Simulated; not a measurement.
An input for the program (ScAs):

File input.yaml:

```yaml
crystal:
  lattice:
    - [0.0, 2.5361641387, 2.5361641387]
    - [2.5361641387, 0.0, 2.5361641387]
    - [2.5361641387, 2.5361641387, 0.0]
  atoms:
    - { symbol: As, position: [0.5, 0.5, 0.5], spin: 0.5 }
    - { symbol: Sc, position: [0.0, 0.0, 0.0] }
hamiltonian:
  xc: lda
  pseudopotentials: { kind: nc, accuracy: standard }
magnetization:
  spin_polarized: true
kpoints:
  mp_grid: { grid: [7, 7, 7] }
scf:
  occupations: { method: fixed }
md:
  timestep: 1.0
  n_steps: 20
  ensemble: nve
  temperature: 300
  initial_velocities: maxwell_boltzmann
  seed: 4924
```

Potentials or basis: PseudoDojo standard.

The run is started by

```console
$ dft run input.yaml --threads 1 --pin off --max-ram 2560MiB --backend cpu --events-out ev --progress --plain --runs-dir out
```

**Question.** Does this run start?

**Answer.** The run stopped without a result. It printed:

Output:

```text
Error: inconsistent input (scf.occupations.method, magnetization): a σ = 0 step fill (method: fixed, or a smearing width below the step floor) with no hard lock on the total moment puts the same N_el/2 bands in each spin channel, which gives a total moment of zero, but the starting moments sum to +0.5000 μB; make the starting moments (crystal.atoms[].spin / magnetization.per_species / magnetization.initial_magnetization) sum to zero, or set magnetization.spin_locking.lock_magnetization: hard with an even integer magnetization.initial_magnetization, or use a smearing method with a finite width, such as fermi_dirac
```

Time and hardware: the LDA dynamics run behind this (2 atoms in its input) lasted 0.03 s of wall time on one thread of Arm Neoverse V2, with a peak memory of 0.067 GiB. The host was shared, so the time is rough. The program was a development build.
